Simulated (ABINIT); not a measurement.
# PbI2 (P-3m1) in ABINIT: single point with PBE

Aim: the single point of PbI2 with PBE.

Program: ABINIT 10.8.3 (patched build). These are calculated values, not measurements. Logs are shortened: lines on timing, memory, paths and dates and some standing lists are left out, and cuts for length are marked. The log counts tension as positive stress, the text compression.

## 1. Starting point

The structure is trigonal, space group P-3m1 (No. 164). Conventional cell: a = 4.555 Å, b = 4.555 Å, c = 6.977 Å, α = 90.00°, β = 90.00°, γ = 120.00°. Pb (site symmetry -3m) has 6 I at 3.21 Å as nearest neighbours. Around I (site symmetry 3m) lie 3 Pb at 3.21 Å.

## 2. Single point, PBE

Input file run.abi:

```
# Pseudopotentials
pp_dirpath "./"
pseudos "Pb.upf, I.upf"

# Structure
acell 4.555 4.555 6.977 Angstrom
rprim
     1.0000000000     0.0000000000     0.0000000000
    -0.5000000000     0.8660254038     0.0000000000
     0.0000000000     0.0000000000     1.0000000000
ntypat 2
znucl 82 53
natom 3
typat 1 2 2
xred
     0.0000000000     0.0000000000     0.0000000000
     0.6666666667     0.3333333333     0.7350000000
     0.3333333333     0.6666666667     0.2650000000

# Plane-wave basis
ecut 35.0

# k points
kptopt 1
ngkpt 5 5 3
nshiftk 1
shiftk 0.0 0.0 0.0

# Exchange and correlation
ixc 11

# Bands and occupations
nband 18
occopt 3
tsmear 0.00183747

# SCF cycle
nstep 100
tolvrs 1.0e-10

# Output
iomode 3
prtwf 0
prteig 0
prtebands 0
enunit 2
prtden 1
prtvha 1
prtvclmb 1
prtpot 1
prtelf 1
```

Potentials or basis: PseudoDojo NC SR PBE v0.4.1 standard.

The run is started by

```console
abinit run.abi > log 2>&1
```

run.abo:

```text
.Version 10.8.3 of ABINIT
 Symmetries : space group P-3 m 1 (#164); Bravais hP (primitive hexag.)
================================================================================
 Values of the parameters that define the memory need of the present run
     intxc =       0    ionmov =       0      iscf =       7    lmnmax =       6
     lnmax =       6     mgfft =      72  mpssoang =       3    mqgrid =    3512
     natom =       3  nloc_mem =       1    nspden =       1   nspinor =       1
    nsppol =       1      nsym =      12    n1xccc =    2501    ntypat =       2
    occopt =       3   xclevel =       2
       mpw =        8417          nfft =      165888          nkpt =          12
================================================================================
================================================================================

--------------------------------------------------------------------------------
------------- Echo of variables that govern the present computation ------------
--------------------------------------------------------------------------------
 -outvars: echo values of preprocessed input variables --------
            acell      8.6077025035E+00  8.6077025035E+00  1.3184619180E+01 Bohr
              amu      2.07200000E+02  1.26904470E+02
             ecut      3.50000000E+01 Hartree
           enunit           2
              ixc          11
         kptrlatt        5    0    0      0    5    0      0    0    3
          kptrlen      3.95538575E+01
            natom           3
            nband          18
            ngfft          48      48      72
             nkpt          12
            nstep         100
             nsym          12
           ntypat           2
           occopt           3
        prtebands           0
           prteig           0
           prtelf           1
           prtpot           1
         prtvclmb           1
           prtvha           1
            prtwf           0
            rprim      1.0000000000E+00  0.0000000000E+00  0.0000000000E+00
                      -5.0000000000E-01  8.6602540380E-01  0.0000000000E+00
                       0.0000000000E+00  0.0000000000E+00  1.0000000000E+00
          spgroup         164
           tolvrs      1.00000000E-10
           tsmear      1.83747000E-03 Hartree
            typat      1  2  2
           xangst      0.0000000000E+00  0.0000000000E+00  0.0000000000E+00
                       2.2775000000E+00  1.3149152381E+00  5.1280950000E+00
                      -3.9762028369E-16  2.6298304762E+00  1.8489050000E+00
            xcart      0.0000000000E+00  0.0000000000E+00  0.0000000000E+00
                       4.3038512518E+00  2.4848296788E+00  9.6906950976E+00
                      -7.5139343828E-16  4.9696593576E+00  3.4939240828E+00
             xred      0.0000000000E+00  0.0000000000E+00  0.0000000000E+00
                       6.6666666667E-01  3.3333333333E-01  7.3500000000E-01
                       3.3333333333E-01  6.6666666667E-01  2.6500000000E-01
            znucl       82.00000   53.00000

================================================================================

 chkinp: Checking input parameters for consistency.

================================================================================
== DATASET  1 ==================================================================

--- !DatasetInfo
iteration_state: {dtset: 1, }
dimensions: {natom: 3, nkpt: 12, mband: 18, nsppol: 1, nspinor: 1, nspden: 1, mpw: 8417, }
cutoff_energies: {ecut:  35.0, pawecutdg:  -1.0, }
electrons: {nelect:   2.80000000E+01, charge:   0.00000000E+00, occopt:   3.00000000E+00, tsmear:   1.83747000E-03, }
meta: {optdriver: 0, ionmov: 0, optcell: 0, iscf: 7, paral_kgb: 0, }
...

 Exchange-correlation functional for the present dataset will be:
  GGA: Perdew-Burke-Ernzerhof functional - ixc=11
  J.P.Perdew, K.Burke, M.Ernzerhof, PRL 77, 3865 (1996)

 Real(R)+Recip(G) space primitive vectors, cartesian coordinates (Bohr,Bohr^-1):
 R(1)=  8.6077025  0.0000000  0.0000000  G(1)=  0.1161750  0.0670737  0.0000000
 R(2)= -4.3038513  7.4544890  0.0000000  G(2)=  0.0000000  0.1341474  0.0000000
 R(3)=  0.0000000  0.0000000 13.1846192  G(3)=  0.0000000  0.0000000  0.0758460
 Unit cell volume ucvol=  8.4600459E+02 bohr^3
 Angles (23,13,12)=  9.00000000E+01  9.00000000E+01  1.20000000E+02 degrees

 getcut: wavevector=  0.0000  0.0000  0.0000  ngfft=  48  48  72
         ecut(hartree)=     35.000   => boxcut(ratio)=   2.05053

--- Pseudopotential description ------------------------------------------------
- pspini: atom type   1  psp file is ./Pb.upf
[... 51 lines left out ...]
  sigma(3 3)= -6.46472485E-05  sigma(2 1)=  0.00000000E+00

--- !ResultsGS
iteration_state: {dtset: 1, }
comment   : Summary of ground state results
lattice_vectors:
- [  8.6077025,   0.0000000,   0.0000000, ]
- [ -4.3038513,   7.4544890,   0.0000000, ]
- [  0.0000000,   0.0000000,  13.1846192, ]
lattice_lengths: [   8.60770,    8.60770,   13.18462, ]
lattice_angles: [ 90.000,  90.000, 120.000, ] # degrees, (23, 13, 12)
lattice_volume:   8.4600459E+02
convergence: {deltae:  1.265E-12, res2:  1.493E-11, residm:  1.147E-07, diffor: null, }
etotal    :  -9.63289695E+01
entropy   :   0.00000000E+00
fermie    :   8.88310190E-02
cartesian_stress_tensor: # hartree/bohr^3
- [ -6.22499555E-05,   0.00000000E+00,   0.00000000E+00, ]
- [  0.00000000E+00,  -6.22499556E-05,   0.00000000E+00, ]
- [  0.00000000E+00,   0.00000000E+00,  -6.46472485E-05, ]
pressure_GPa:   1.8550E+00
xred      :
- [  0.0000E+00,   0.0000E+00,   0.0000E+00, Pb]
- [  6.6667E-01,   3.3333E-01,   7.3500E-01,  I]
- [  3.3333E-01,   6.6667E-01,   2.6500E-01,  I]
cartesian_forces: # hartree/bohr
- [ -4.17090812E-29,  -2.40807493E-29,  -0.00000000E+00, ]
- [  2.08545406E-28,   8.42826225E-28,  -3.53545709E-03, ]
- [ -1.66836325E-28,  -8.18745476E-28,   3.53545709E-03, ]
force_length_stats: {min:   4.81614986E-29, max:   3.53545709E-03, mean:   2.35697139E-03, }
...

 Integrated electronic density in atomic spheres:
 ------------------------------------------------
 Atom  Sphere_radius  Integrated_density
    1        2.00000         10.05106233
    2        2.00000          2.84285579
    3        2.00000          2.84285579
================================================================================

 ----iterations are completed or convergence reached----

 Mean square residual over all n,k,spin=   56.665E-11; max=  11.473E-08
 reduced coordinates (array xred) for    3 atoms
       0.000000000000      0.000000000000      0.000000000000
       0.666666666667      0.333333333333      0.735000000000
       0.333333333333      0.666666666667      0.265000000000
 rms dE/dt=  2.1974E-02; max dE/dt=  4.6614E-02; dE/dt below (all hartree)
    1       0.000000000000      0.000000000000      0.000000000000
    2      -0.000000000000     -0.000000000000      0.046613655355
    3       0.000000000000      0.000000000000     -0.046613655355

 cartesian coordinates (angstrom) at end:
    1      0.00000000000000     0.00000000000000     0.00000000000000
    2      2.27750000000000     1.31491523810300     5.12809500000000
    3     -0.00000000000000     2.62983047620600     1.84890500000000

 cartesian forces (hartree/bohr) at end:
    1     -0.00000000000000    -0.00000000000000    -0.00000000000000
    2      0.00000000000000     0.00000000000000    -0.00353545708955
    3     -0.00000000000000    -0.00000000000000     0.00353545708955
 frms,max,avg= 1.6666305E-03 3.5354571E-03   0.000E+00  0.000E+00  0.000E+00 h/b

 cartesian forces (eV/Angstrom) at end:
    1     -0.00000000000000    -0.00000000000000    -0.00000000000000
    2      0.00000000000000     0.00000000000000    -0.18180051314161
    3     -0.00000000000000    -0.00000000000000     0.18180051314161
 frms,max,avg= 8.5701584E-02 1.8180051E-01   0.000E+00  0.000E+00  0.000E+00 e/A
 length scales=  8.607702503510  8.607702503510 13.184619180459 bohr
              =  4.555000000000  4.555000000000  6.977000000000 angstroms
 Fermi (or HOMO) energy (hartree) =   0.08883   Average Vxc (hartree)=  -0.30260
 Eigenvalues (hartree) for nkpt=  12  k points:
 kpt#   1, nband= 18, wtk=  0.01333, kpt=  0.0000  0.0000  0.0000 (reduced coord)
  -0.54381   -0.54381   -0.54332   -0.54302   -0.54302   -0.40159   -0.37404   -0.20579
   0.00512    0.01018    0.01018    0.01345    0.01345    0.02178    0.13826    0.17139
   0.17139    0.28353
      occupation numbers for kpt#   1
   2.00000    2.00000    2.00000    2.00000    2.00000    2.00000    2.00000    2.00000
   2.00000    2.00000    2.00000    2.00000    2.00000    2.00000    0.00000    0.00000
   0.00000    0.00000
 prteigrs : prtvol=0 or 1, do not print more k-points.

 Fermi (or HOMO) energy (eV) =   2.41722   Average Vxc (eV)=  -8.23404
 Eigenvalues (   eV  ) for nkpt=  12  k points:
 kpt#   1, nband= 18, wtk=  0.01333, kpt=  0.0000  0.0000  0.0000 (reduced coord)
 -14.79775  -14.79775  -14.78450  -14.77639  -14.77639  -10.92786  -10.17812   -5.59971
   0.13930    0.27688    0.27688    0.36586    0.36586    0.59272    3.76213    4.66385
   4.66385    7.71514
 prteigrs : prtvol=0 or 1, do not print more k-points.

--- !EnergyTerms
iteration_state     : {dtset: 1, }
comment             : Components of total free energy in Hartree
kinetic             :  4.08798658775092E+01
hartree             :  2.53592128744678E+01
xc                  : -2.79410141647811E+01
Ewald energy        : -5.60272800694410E+01
psp_core            :  2.74233468305308E+00
local_psp           : -7.07482652443991E+01
non_local_psp       : -1.05938234549188E+01
internal            : -9.63289694985099E+01
'-kT*entropy'       : -3.91824694190568E-13
total_energy        : -9.63289694985103E+01
total_energy_eV     : -2.62124479570129E+03
band_energy         : -7.48586211695974E+00
...

 Cartesian components of stress tensor (hartree/bohr^3)
  sigma(1 1)= -6.22499555E-05  sigma(3 2)=  0.00000000E+00
  sigma(2 2)= -6.22499556E-05  sigma(3 1)=  0.00000000E+00
  sigma(3 3)= -6.46472485E-05  sigma(2 1)=  0.00000000E+00

-Cartesian components of stress tensor (GPa)         [Pressure=  1.8550E+00 GPa]
- sigma(1 1)= -1.83145692E+00  sigma(3 2)=  0.00000000E+00
- sigma(2 2)= -1.83145693E+00  sigma(3 1)=  0.00000000E+00
- sigma(3 3)= -1.90198772E+00  sigma(2 1)=  0.00000000E+00

== END DATASET(S) ==============================================================
================================================================================

 -outvars: echo values of variables after computation  --------
            acell      8.6077025035E+00  8.6077025035E+00  1.3184619180E+01 Bohr
           etotal     -9.6328969499E+01
            fcart     -4.1709081249E-29 -2.4080749286E-29 -0.0000000000E+00
                       2.0854540625E-28  8.4282622502E-28 -3.5354570895E-03
                      -1.6683632500E-28 -8.1874547574E-28  3.5354570895E-03
            rprim      1.0000000000E+00  0.0000000000E+00  0.0000000000E+00
                      -5.0000000000E-01  8.6602540380E-01  0.0000000000E+00
                       0.0000000000E+00  0.0000000000E+00  1.0000000000E+00
           strten     -6.2249955524E-05 -6.2249955638E-05 -6.4647248474E-05
                       0.0000000000E+00  0.0000000000E+00  0.0000000000E+00
           xangst      0.0000000000E+00  0.0000000000E+00  0.0000000000E+00
                       2.2775000000E+00  1.3149152381E+00  5.1280950000E+00
                      -3.9762028369E-16  2.6298304762E+00  1.8489050000E+00
             xred      0.0000000000E+00  0.0000000000E+00  0.0000000000E+00
                       6.6666666667E-01  3.3333333333E-01  7.3500000000E-01
                       3.3333333333E-01  6.6666666667E-01  2.6500000000E-01
 Calculation completed.
```

It took 71 s on 1 thread of Arm Neoverse V1, shared host; peak memory 0.13 GiB.

What came out:

- Free energy: -2621.2448 eV
- Pressure: 1.9 GPa
- Largest force: 0.182 eV/Å
- Band gap on the k mesh: 2.41 eV, direct
- Valence electrons inside the program's atomic spheres: Pb 10.05; I 2.84

Forces on the atoms (eV/Å):
```
Pb   0.000  0.000  0.000
I    0.000  0.000 -0.182
I    0.000  0.000  0.182
```

Caveat: spin-orbit coupling is left out, which as a rule narrows the gap of such compounds by several tenths of an eV; an odd mesh through Γ misses points on the zone boundary, where band edges often lie; this functional lacks dispersion, which binds the layers, so the pressure and a relaxed spacing across them are unreliable.
